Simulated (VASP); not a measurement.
MgSe, 2 atoms in the cell. The structure is cubic, space group F-43m (No. 216). The conventional cell has a = 5.938 Å, b = 5.938 Å, c = 5.938 Å, α = 90.00°, β = 90.00°, γ = 90.00°. Se (site symmetry -43m) is surrounded by 4 Mg at 2.57 Å. Around Mg (site symmetry -43m) lie 4 Se at 2.57 Å. The cell comes from a database or a generator and needn't be the stable form of this composition.

```yaml
Program: VASP 6.6.1
Task: relaxation of cell and atoms
Functional: r2SCAN50
Potentials_or_basis: VASP PAW PBE potentials, release 64 (Se, Mg)
Cutoff: 600 eV
k_mesh: 4 × 4 × 4
Occupations: gaussian, width 0.05 eV
Spin: no spin polarisation
Grid_for_exact_exchange_PRECFOCK: Fast
Exchange_at_q_=_0: truncated
Further_INCAR_settings: ALGO = Normal; EDIFF = 1e-07; IBRION = 2; EDIFFG = -0.005; NSW = 60; ISIF = 3
```

Potentials or basis: VASP PAW PBE potentials, release 64 (Se, Mg).

The run is started by

```bash
$ cat potpaw_PBE.64/Se/POTCAR potpaw_PBE.64/Mg/POTCAR > POTCAR
$ cp INCAR.step1 INCAR
$ mpirun -np 1 vasp_std > vasp.out
$ cp INCAR.step2 INCAR
$ mpirun -np 1 vasp_std > vasp.out
```

Hardware: 1 thread of Intel(R) Xeon(R) 6975P-C (Granite Rapids), with other jobs on the host.

Q: Estimate the wall time of this run.

A: Wall time 2.6 min on 1 thread of Intel(R) Xeon(R) 6975P-C (Granite Rapids) (shared host), peak memory 0.23 GiB. Counts: scf iterations 35, k points 8, ion steps 3.
